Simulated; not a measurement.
A run of the program:

File input.yaml:

```yaml
crystal:
  lattice: { a: 4.0855, b: 4.0855, c: 4.0855, alpha: 90.0, beta: 90.0, gamma: 90.0 }
  space_group: 225
  setting: { hermann_mauguin: Fm-3m }
  reduce_to_primitive: true
  atoms:
    - { symbol: Ag, position: [0.0, 0.0, 0.0] }
kpoints:
  mp_grid: { grid: [14, 14, 14] }
scf:
  occupations: { method: methfessel_paxton, width: 0.15 }
hamiltonian:
  xc: r2scan
  pseudopotentials: { kind: all_electron, lapw: { basis_error: 0.001 } }
  hubbard:
    sites: [{ species: Ag, l: d, u_eff: 7 }]
    double_counting: amf
    projectors: ortho-atomic
output:
  forces: true
  stress: true
elastic:
  mode: clamped_ion
  stencil: two_point
basis:
  ecutwfc: 260
```

Potentials or basis: all-electron LAPW, scalar-relativistic.

Run with:

```sh
$ dft run input.yaml --threads 1 --pin off --max-ram 2560MiB --backend cpu --events-out ev --progress --plain --runs-dir out
```

Hardware: 1 thread of Arm Neoverse V1 (shared host).

**Question.** How long does it take, and how much memory?

**Answer.** Run time: 2.1 min on 1 thread of Arm Neoverse V1 (shared host), peak memory 0.63 GiB. Counts: scf iterations 37, plane waves 169, k points 104, bands 14.
